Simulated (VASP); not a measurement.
# PbO and the effect of the share of exact exchange

The structure is tetragonal, space group P4/nmm (No. 129). The conventional cell has a = 3.990 Å, b = 3.990 Å, c = 5.010 Å, α = 90.00°, β = 90.00°, γ = 90.00°. Pb (site symmetry 4mm) has 4 O at 2.33 Å as nearest neighbours. Around O (site symmetry -4m2) lie 4 Pb at 2.33 Å.

Kept alike: task single point; functional HSE(alpha, omega); k mesh 4 × 4 × 3; occupations fermi-dirac, width 0.05 eV; no spin polarisation. Program: VASP, PBE PAW files O, Pb_d, 520 eV. Screening 0.2 Å⁻¹. The mesh is that of the run's cell of 4 atoms. No spin-orbit coupling.

```csv
"share of exact exchange, α",pressure (GPa)
0.05,2.30
0.1,1.54
0.15,0.80
0.2,0.06
0.25,-0.67
0.3,-1.38
0.4,-2.79
0.5,-4.16
```

The k mesh is coarse, so the values aren't converged. Pressure is positive in compression; the values hold the error of the finite cutoff, so their zero can differ a little from the energy's minimum. All rows use potentials made for PBE. The mesh is thin for exact exchange.

Q: What does the share of exact exchange change here?

A: The pressure falls from 2.30 to -4.16 GPa between 0.05 and 0.5. Exact exchange shortens the bonds here, so the pressure at fixed cell falls.

The pressure falls at every step and almost linearly with α, the slope easing only slightly at the upper end. A larger share of exact exchange therefore favours a smaller cell. The probable reason is that it makes the density more compact, particularly in the O 2p states and the Pb 6s–6p lone pair, which weakens the closed-shell repulsion between neighbouring ions. Greater Pb–O charge transfer may add some electrostatic attraction.

In this layered oxide, however, a single pressure can't tell shorter Pb–O bonds within the layers from a smaller gap between them. The lone pairs point into that gap, where the lattice is soft, so much of any contraction could occur along c with little change in the bonds. Separate in-plane and out-of-plane stresses, or a relaxation, would be needed to decide this. Nor does the change of sign between 0.2 and 0.25 single out a best α, since dispersion attraction between the layers, which a hybrid of this kind largely misses, would lower the pressure and move the crossing to a smaller share.

Timing: 8 timed runs behind this (HSE(alpha single point; inputs of 4 atoms) took 7.4 to 9 min of wall time each (median 8.7 min), on one MPI rank of Intel Xeon 6975P-C (Granite Rapids). Launch command: `mpirun -np 1 vasp_std > vasp.out`. The hosts were shared with other jobs.
